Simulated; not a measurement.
## NMR crystallography of SO₂: given against relaxed positions

Start: a computed structure from the Materials Project (it need not be an observed phase).

Space group Aea2 (No. 41); a = 5.9035, b = 5.7980, c = 6.1014 Å.

```
site  Wyckoff  site symmetry       x       y       z
   S       4a            ..2  0.5000  0.0000  0.4961
   O       8b              1  0.3580  0.1536  0.6199
```

One atom of each set is listed; the run and its k-mesh use a cell of 6 atoms with edges of 5.90, 4.21, 4.21 Å.

The numbers come from a DFT calculation (r2SCAN, plane waves and PAW, scalar-relativistic, 500 eV cutoff, Γ-centred 6×8×8 k-points, Fermi–Dirac smearing 0.01 eV).

The largest force at the start is 0.33 eV/Å. Relaxing the ions at fixed cell moves them by 0.008 Å at most (atom 5, O) and 0.007 Å rms. End positions:

S (0.5000, 0.0000, 0.4957)
O (0.3568, 0.1532, 0.6202)

| site | moved (Å) | first shell before | first shell after | V_zz before (10²¹ V/m²) | η before |
| --- | --- | --- | --- | --- | --- |
| S | 0.003 | 2 O at 1.44 Å, angle 117° | 2 O at 1.44 Å, angle 116° | -16.73 | 0.69 |
| O | 0.008 | 1 S at 1.44 Å | 1 S at 1.44 Å | -10.91 | 0.13 |

Question: What are V_zz and η after the relaxation?

Answer: 

```
site  V_zz after  η after  change of V_zz
   S      -16.67     0.67           +0.06
   O      -11.03     0.10           -0.12
```

The largest change of V_zz is on O, from -10.91 to -11.03. In per cent, |V_zz| changes by 0 on S, +1 on O (all sites that start above 0.5).

Of two timed runs behind this (inputs of 6 atoms), the shorter took 69 s of wall time and the longer 3.1 min, on one thread of Arm Neoverse V1. Launch command: `dft run input.yaml --threads 1 --pin off --max-ram 3072MiB --backend cpu --events-out ev --progress --plain --runs-dir out`. The hosts were shared, and the program was a development build.
